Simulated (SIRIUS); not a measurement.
# AlRh (Pm-3m) in SIRIUS: equation of state

How stiff is AlRh in PBEsol, and what volume does it want? The cell is scaled to several volumes.

All numbers are computed with SIRIUS 7.10.0; they aren't measurements. Logs are shortened: lines on timing, memory, paths and dates and some standing lists are left out, and cuts for length are marked. The log counts tension as positive stress, the text compression.

**1. The crystal as given**

The structure is cubic, space group Pm-3m (No. 221). Conventional cell: a = 2.977 Å, b = 2.977 Å, c = 2.977 Å, α = 90.00°, β = 90.00°, γ = 90.00°. Around Rh (site symmetry m-3m) lie 8 Al at 2.58 Å. Al (site symmetry m-3m) has 8 Rh at 2.58 Å as nearest neighbours.

The cell comes from a database or a generator and needn't be the stable form of this composition.

**2. Single point, PBEsol, 12.40 Å³/atom (volume scaled by 0.94)**

sirius.json

```json
{
  "control": {
    "processing_unit": "cpu",
    "verbosity": 2,
    "num_bands_to_print": 17,
    "print_forces": true,
    "print_stress": true
  },
  "parameters": {
    "electronic_structure_method": "pseudopotential",
    "xc_functionals": ["XC_GGA_X_PBE_SOL", "XC_GGA_C_PBE_SOL"],
    "gk_cutoff": 9.4,
    "pw_cutoff": 18.8,
    "ngridk": [9, 9, 9],
    "shiftk": [0, 0, 0],
    "smearing": "fermi_dirac",
    "smearing_width": 0.0018374661,
    "num_bands": 17,
    "num_mag_dims": 0,
    "num_dft_iter": 100,
    "energy_tol": 1e-08,
    "density_tol": 1e-06
  },
  "iterative_solver": {
    "type": "davidson",
    "min_tolerance": 1e-09,
    "tolerance_scale": [0.1, 0.25]
  },
  "mixer": {
    "type": "anderson",
    "beta": 0.7,
    "max_history": 8
  },
  "settings": {
    "tol_ne": 1e-10,
    "pseudo_grid_cutoff": 6.5
  },
  "unit_cell": {
    "lattice_vectors": [
      [5.511468885486, 0.0, 0.0],
      [0.0, 5.511468885486, 0.0],
      [0.0, 0.0, 5.511468885486]
    ],
    "atom_coordinate_units": "lattice",
    "atom_types": ["Rh", "Al"],
    "atom_files": {
      "Rh": "Rh.json",
      "Al": "Al.json"
    },
    "atoms": {
      "Rh": [
        [0.5, 0.5, 0.5]
      ],
      "Al": [
        [0.0, 0.0, 0.0]
      ]
    }
  }
}
```

Potentials or basis: PseudoDojo 0.4.1 PBEsol standard (scalar relativistic).

Launch:

```sh
> upf_to_json Rh.upf
> upf_to_json Al.upf
> OMP_NUM_THREADS=1 sirius.scf --input=sirius.json --output=out.json --task=0
```

What it wrote:

```text
[info] SIRIUS version : 7.10.0
[info] number of MPI ranks           : 1
[info] MPI grid                      : 1 1
[info] maximum number of OMP threads : 1
[fft] FFT context for density and potential
[fft] =====================================
[fft]   comm size                             : 1
[fft]   plane wave cutoff                     : 18.8
[fft]   grid size                             : 36 36 36   total : 46656
[fft]   grid limits                           : -17 18   -17 18   -17 18
[fft]   number of G-vectors within the cutoff : 9403
[fft]   local number of G-vectors             : 9403
[fft]   number of G-shells                    : 533
[fft] FFT context for coarse grid
[fft] =====================================
[fft]   comm size                             : 1
[fft]   plane wave cutoff                     : 18.8
[fft]   grid size                             : 36 36 36   total : 46656
[fft]   grid limits                           : -17 18   -17 18   -17 18
[fft]   number of G-vectors within the cutoff : 9403
[fft]   local number of G-vectors             : 9403
[fft]   number of G-shells                    : 533
[unit cell] lattice vectors
[unit cell]   a1 :       5.5114688855      0.0000000000      0.0000000000
[unit cell]   a2 :       0.0000000000      5.5114688855      0.0000000000
[unit cell]   a3 :       0.0000000000      0.0000000000      5.5114688855
[unit cell] reciprocal lattice vectors
[unit cell]   b1 :       1.1400200995      0.0000000000      0.0000000000
[unit cell]   b2 :       0.0000000000      1.1400200995      0.0000000000
[unit cell]   b3 :       0.0000000000      0.0000000000      1.1400200995
[unit cell] unit cell volume :       167.41797320 [a.u.^3]
[unit cell] 1/sqrt(omega)    :         0.07728567
[unit cell] MT volume        :         0.00000000 ( 0.00%)
[unit cell] IT volume        :       167.41797320 (100.00%)
[unit cell] number of atom types : 2
[unit cell] type id : 0 symbol : Rh mt_radius :  15.670000 num_atoms : 1
[unit cell] type id : 1 symbol : Al mt_radius :  18.750000 num_atoms : 1
[unit cell] total number of atoms : 2
[unit cell] number of symmetry classes : 2
[unit cell] number of PAW atoms : 0
[unit cell] atom id  type id  class id             position                      vector_field
[unit cell] ------------------------------------------------------------------------------------------
[unit cell]      0        0        0      0.50000   0.50000   0.50000      0.00000   0.00000   0.00000
[unit cell]      1        1        1      0.00000   0.00000   0.00000      0.00000   0.00000   0.00000
[unit cell] atom id         position (Cartesian, a.u.)
[unit cell] ---------------------------------------------
[unit cell]      0       2.755734    2.755734    2.755734
[unit cell]      1       0.000000    0.000000    0.000000
[unit cell] class id : 0 atom id : 0
[unit cell] class id : 1 atom id : 1
[unit cell] minimum bond length:     4.773072
[unit cell] total number of pseudo wave-functions: 14
[sym] space group number   : 221
[sym] international symbol : Pm-3m
[sym] Hall symbol          : -P 4 2 3
[sym] space group transformation matrix :
[sym]   1.0000  0.0000  0.0000
[sym]   0.0000  1.0000  0.0000
[sym]   0.0000  0.0000  1.0000
[sym] space group origin shift :
[... 212 lines left out ...]
[diagonalize] average number of iterations: 3.08571
[find] Total energy                   :    -119.61410597 (Ha),    -239.22821194 (Ry)
[find] Free energy (E-TS)             :    -119.61418074 (Ha),    -239.22836147 (Ry)
[find] band gap (eV)                  :       0.00000000
[find] Efermi                         :       0.67696123
[find] iteration : 3, RMS : 1.970117516436e-04, energy difference : -7.536327391904e-04
[find] Hartree energy of density residual : 4.233659696115e-06
[find] | SCF iteration   4 out of 100|
[diagonalize] iterative solver tolerance (occupied, empty): 1.97012e-05 1.97012e-05
[... 47 lines left out ...]
[find] Free energy (E-TS)             :    -119.61418877 (Ha),    -239.22837754 (Ry)
[find] band gap (eV)                  :       0.00000000
[find] Efermi                         :       0.67684688
[find] iteration : 9, RMS : 7.413471564139e-07, energy difference : -9.606679896024e-10
[find] Hartree energy of density residual : 1.097681615702e-10
[find] | SCF iteration  10 out of 100|
[diagonalize] iterative solver tolerance (occupied, empty): 4.80986e-09 4.80986e-09
[diagonalize] average number of iterations: 2.77143
[find] Total energy                   :    -119.61411395 (Ha),    -239.22822790 (Ry)
[find] Free energy (E-TS)             :    -119.61418877 (Ha),    -239.22837754 (Ry)
[find] band gap (eV)                  :       0.00000000
[find] Efermi                         :       0.67684720
[find] iteration : 10, RMS : 6.554908139124e-07, energy difference : -2.721805003603e-10
[find] Hartree energy of density residual : 5.718141660257e-11
[find] bands are converged : true
[find] iterative solver converged : false
[find] +------------------------------+
[find] | SCF iteration  11 out of 100|
[find] +------------------------------+
[diagonalize] iterative solver tolerance (occupied, empty): 1.20246e-09 1.20246e-09
[diagonalize] average number of iterations: 3
[diagonalize] Lowest band energies
[diagonalize] ik:    0   -2.223506   -1.043193   -1.043193   -1.043193    0.261877    0.478280    0.478280    0.611501    0.611501    0.611501    0.872017    0.872017    0.872017    1.041076    1.041076    1.226700    1.460001
[diagonalize] ik:    1   -2.223446   -1.044019   -1.043125   -1.043125    0.270900    0.481198    0.481593    0.602372    0.602372    0.612478    0.828098    0.888246    0.888246    1.024557    1.075207    1.254932    1.360653
[diagonalize] ik:    2   -2.223292   -1.046097   -1.042951   -1.042951    0.296955    0.486214    0.488957    0.582371    0.582371    0.614983    0.758219    0.929539    0.929539    0.986551    1.116076    1.284861    1.284861
[diagonalize] ik:    3   -2.223117   -1.048443   -1.042752   -1.042752    0.337096    0.476276    0.498529    0.563263    0.563263    0.617892    0.710041    0.947759    0.983928    0.983928    1.140529    1.206776    1.206776
[diagonalize] ik:    4   -2.223003   -1.049964   -1.042623   -1.042623    0.385507    0.441311    0.505296    0.552223    0.552223    0.619825    0.693524    0.924051    1.040048    1.040048    1.138998    1.138998    1.154022
[diagonalize] ...
[diagonalize] ik:   30   -2.222305   -1.048842   -1.048828   -1.044775    0.415120    0.484591    0.488550    0.548607    0.637125    0.660106    0.703855    0.823326    0.844293    0.966341    1.067689    1.074812    1.275918
[diagonalize] ik:   31   -2.222358   -1.047378   -1.047266   -1.047266    0.417890    0.478787    0.478787    0.590082    0.590082    0.607506    0.817241    0.817241    0.841910    1.006289    1.021108    1.021108    1.306511
[diagonalize] ik:   32   -2.222247   -1.048754   -1.047175   -1.047111    0.427085    0.466961    0.471536    0.592872    0.603281    0.667598    0.744106    0.829889    0.869475    0.955281    0.980006    1.047563    1.244442
[diagonalize] ik:   33   -2.222136   -1.048591   -1.048579   -1.046986    0.430628    0.460534    0.462263    0.600650    0.645607    0.701182    0.751127    0.796169    0.828747    0.947133    1.002065    1.003619    1.174373
[diagonalize] ik:   34   -2.222026   -1.048431   -1.048416   -1.048416    0.441213    0.448570    0.448570    0.648420    0.648420    0.741135    0.769626    0.792826    0.792826    0.951242    0.951242    0.966561    1.105979
[find] Charges and magnetic moments
[find] --------------------------------------------------------------------------------
[find] total charge          : 20.000000
[find] Energy
[find] --------------------------------------------------------------------------------
[find] valence_eval_sum               :      -4.49827257
[find] <rho|V^{XC}>                   :     -16.97254793
[find] <rho|E^{XC}>                   :     -20.05646633
[find] <mag|B^{XC}>                   :       0.00000000
[find] <rho|V^{H}>                    :      55.81250182
[find] one-electron contribution      :     -43.33822646 (Ha),     -86.67645292 (Ry)
[find] hartree contribution           :      27.90625091
[find] xc contribution                :     -20.05646633
[find] ewald contribution             :     -84.12567839
[find] PAW contribution               :       0.00000000
[find] smearing (-TS)                 :      -0.00007482
[find] SCF correction                 :       0.00000632
[find] Total energy                   :    -119.61411395 (Ha),    -239.22822790 (Ry)
[find] Free energy (E-TS)             :    -119.61418877 (Ha),    -239.22837754 (Ry)
[find] band gap (eV)                  :       0.00000000
[find] Efermi                         :       0.67684797
[find] iteration : 11, RMS : 2.832097750250e-07, energy difference : -4.740456915897e-10
[find] Hartree energy of density residual : 3.028600402525e-12
[find] bands are converged : true
[find] iterative solver converged : true
[find] converged after 12 SCF iterations!
[find] Charges and magnetic moments
[find] --------------------------------------------------------------------------------
[find] total charge          : 20.000000
[find] Energy
[find] --------------------------------------------------------------------------------
[find] valence_eval_sum               :      -4.49827257
[find] <rho|V^{XC}>                   :     -16.97254793
[find] <rho|E^{XC}>                   :     -20.05646633
[find] <mag|B^{XC}>                   :       0.00000000
[find] <rho|V^{H}>                    :      55.81250182
[find] one-electron contribution      :     -43.33822646 (Ha),     -86.67645292 (Ry)
[find] hartree contribution           :      27.90625091
[find] xc contribution                :     -20.05646633
[find] ewald contribution             :     -84.12567839
[find] PAW contribution               :       0.00000000
[find] smearing (-TS)                 :      -0.00007482
[find] SCF correction                 :       0.00000632
[find] Total energy                   :    -119.61411395 (Ha),    -239.22822790 (Ry)
[find] Free energy (E-TS)             :    -119.61418877 (Ha),    -239.22837754 (Ry)
[find] band gap (eV)                  :       0.00000000
[find] Efermi                         :       0.67684797
[ground_state] === stress tensor components [kbar] ===
[ground_state] === stress_kin ===
[ground_state] -46806.516252    0.000000   -0.000000
[ground_state]     0.000000-46806.516252   -0.000000
[ground_state]    -0.000000   -0.000000-46806.516252
[ground_state] === stress_har ===
[ground_state] -16346.913543   -0.000000   -0.000000
[ground_state]    -0.000000-16346.913543    0.000000
[ground_state]    -0.000000    0.000000-16346.913543
[ground_state] === stress_ewald ===
[ground_state] 49279.109399    0.000000    0.000000
[ground_state]     0.00000049279.109399   -0.000000
[ground_state]     0.000000   -0.00000049279.109399
[ground_state] === stress_vloc ===
[ground_state] 22659.580687    0.000000   -0.000000
[ground_state]     0.00000022659.580687    0.000000
[ground_state]    -0.000000    0.00000022659.580687
[ground_state] === stress_xc ===
[ground_state] -5327.451229    0.000000   -0.000000
[ground_state]     0.000000-5327.451229   -0.000000
[ground_state]    -0.000000   -0.000000-5327.451229
[ground_state] === stress_core ===
[ground_state] 14348.247718    0.000000    0.000000
[ground_state]     0.00000014348.247718    0.000000
[ground_state]     0.000000    0.00000014348.247718
[ground_state] === stress_nonloc ===
[ground_state] -17942.666144    0.000000   -0.000000
[ground_state]     0.000000-17942.666144    0.000000
[ground_state]    -0.000000    0.000000-17942.666144
[ground_state] === stress_us_nl ===
[ground_state] -17942.666144    0.000000   -0.000000
[ground_state]     0.000000-17942.666144    0.000000
[ground_state]    -0.000000    0.000000-17942.666144
[ground_state] === stress_total ===
[ground_state]  -136.609365    0.000000   -0.000000
[ground_state]     0.000000 -136.609365   -0.000000
[ground_state]    -0.000000   -0.000000 -136.609365
[ground_state] ==== total Forces in Ha/bohr =====
[ground_state] atom:    0, force:       0.0000000      0.0000000      0.0000000
[... 14 lines left out ...]
[ground_state] atom:    0, force:       0.0000000      0.0000000      0.0000000
[ground_state] atom:    1, force:       0.0000000      0.0000000      0.0000000
[~DFT_ground_state] local op. applied: 16706
[~DFT_ground_state] evp. work count: 3989.11
[~DFT_ground_state] number of iterative solver steps: 1201
```

Run time: 25 s. Hardware: 1 thread of Arm Neoverse V2, shared host; peak memory 0.32 GiB.

What came out:

| Quantity | Value |
| --- | --- |
| Free energy | -3254.8679 eV |
| Pressure | 13.7 GPa |
| Band gap on the k mesh | none (metal or under the smearing width) |

**3. Single point, PBEsol, 12.67 Å³/atom (volume scaled by 0.96)**

sirius.json: that of step 2 with these lines changed.

```diff
@@ -39,5 +39,5 @@
     "lattice_vectors": [
-      [5.511468885486, 0.0, 0.0],
-      [0.0, 5.511468885486, 0.0],
-      [0.0, 0.0, 5.511468885486]
+      [5.550283325482, 0.0, 0.0],
+      [0.0, 5.550283325482, 0.0],
+      [0.0, 0.0, 5.550283325482]
     ],
```

Potentials or basis: PseudoDojo 0.4.1 PBEsol standard (scalar relativistic).

Launch:

```sh
> upf_to_json Rh.upf
> upf_to_json Al.upf
> OMP_NUM_THREADS=1 sirius.scf --input=sirius.json --output=out.json --task=0
```

It took 25 s on 1 thread of Arm Neoverse V2, shared host; peak memory 0.33 GiB.

It converged, with:

| Property | Result |
| --- | --- |
| Free energy | -3254.9039 eV |
| Pressure | 8.2 GPa |
| Band gap on the k mesh | none (metal or under the smearing width) |

**4. Single point, PBEsol, 12.93 Å³/atom (volume scaled by 0.98)**

sirius.json: that of step 3 with these lines changed.

```diff
@@ -39,5 +39,5 @@
     "lattice_vectors": [
-      [5.550283325482, 0.0, 0.0],
-      [0.0, 5.550283325482, 0.0],
-      [0.0, 0.0, 5.550283325482]
+      [5.588562351076, 0.0, 0.0],
+      [0.0, 5.588562351076, 0.0],
+      [0.0, 0.0, 5.588562351076]
     ],
```

Launch:

```sh
> upf_to_json Rh.upf
> upf_to_json Al.upf
> OMP_NUM_THREADS=1 sirius.scf --input=sirius.json --output=out.json --task=0
```

Run time: 25 s. Hardware: 1 thread of Arm Neoverse V2, shared host; peak memory 0.33 GiB.

Results (log left out):

```
Free energy            : -3254.9228 eV
Pressure               : 3.2 GPa
Band gap on the k mesh : none (metal or under the smearing width)
```

**5. Single point, PBEsol, 13.46 Å³/atom (volume scaled by 1.02)**

sirius.json: that of step 4 with these lines changed.

```diff
@@ -39,5 +39,5 @@
     "lattice_vectors": [
-      [5.588562351076, 0.0, 0.0],
-      [0.0, 5.588562351076, 0.0],
-      [0.0, 0.0, 5.588562351076]
+      [5.663585563116, 0.0, 0.0],
+      [0.0, 5.663585563116, 0.0],
+      [0.0, 0.0, 5.663585563116]
     ],
```

Launch:

```sh
> upf_to_json Rh.upf
> upf_to_json Al.upf
> OMP_NUM_THREADS=1 sirius.scf --input=sirius.json --output=out.json --task=0
```

Run time: 25 s. Hardware: 1 thread of Arm Neoverse V2, shared host; peak memory 0.34 GiB.

Results (log left out):

```yaml
Free_energy: -3254.9161 eV
Pressure: -5.1 GPa
Band_gap_on_the_k_mesh: none (metal or under the smearing width)
```

**6. Single point, PBEsol, 13.72 Å³/atom (volume scaled by 1.04)**

sirius.json: that of step 5 with these lines changed.

```diff
@@ -39,5 +39,5 @@
     "lattice_vectors": [
-      [5.663585563116, 0.0, 0.0],
-      [0.0, 5.663585563116, 0.0],
-      [0.0, 0.0, 5.663585563116]
+      [5.700363123258, 0.0, 0.0],
+      [0.0, 5.700363123258, 0.0],
+      [0.0, 0.0, 5.700363123258]
     ],
```

Potentials or basis: PseudoDojo 0.4.1 PBEsol standard (scalar relativistic).

Launch:

```sh
> upf_to_json Rh.upf
> upf_to_json Al.upf
> OMP_NUM_THREADS=1 sirius.scf --input=sirius.json --output=out.json --task=0
```

Run time: 31 s. Hardware: 1 thread of Arm Neoverse V2, shared host; peak memory 0.35 GiB.

It converged, with:

```yaml
Free_energy: -3254.8936 eV
Pressure: -8.6 GPa
Band_gap_on_the_k_mesh: none (metal or under the smearing width)
```

**7. Single point, PBEsol, 13.99 Å³/atom (volume scaled by 1.06)**

sirius.json: that of step 6 with these lines changed.

```diff
@@ -39,5 +39,5 @@
     "lattice_vectors": [
-      [5.700363123258, 0.0, 0.0],
-      [0.0, 5.700363123258, 0.0],
-      [0.0, 0.0, 5.700363123258]
+      [5.73667214754, 0.0, 0.0],
+      [0.0, 5.73667214754, 0.0],
+      [0.0, 0.0, 5.73667214754]
     ],
```

Launch:

```sh
> upf_to_json Rh.upf
> upf_to_json Al.upf
> OMP_NUM_THREADS=1 sirius.scf --input=sirius.json --output=out.json --task=0
```

It took 31 s on 1 thread of Arm Neoverse V2, shared host; peak memory 0.35 GiB.

It converged, with:

```
Free energy            : -3254.8601 eV
Pressure               : -11.8 GPa
Band gap on the k mesh : none (metal or under the smearing width)
```

**8. Equation of state, PBEsol**

Potentials or basis: PseudoDojo 0.4.1 PBEsol standard (scalar relativistic).

This step only gathers the single runs of the series.

What came out:

```yaml
Equilibrium_volume: 13.13 Å³/atom
Bulk_modulus: 213 GPa
Pressure_derivative_of_the_bulk_modulus: 4.5
```

Energy against volume, from the lowest point:
| volume (Å³/atom) | energy (meV/atom) |
| --- | --- |
| 12.404 | 29.19 |
| 12.668 | 11.19 |
| 12.932 | 1.76 |
| 13.196 | 0.00 |
| 13.460 | 5.11 |
| 13.724 | 16.36 |
| 13.988 | 33.11 |
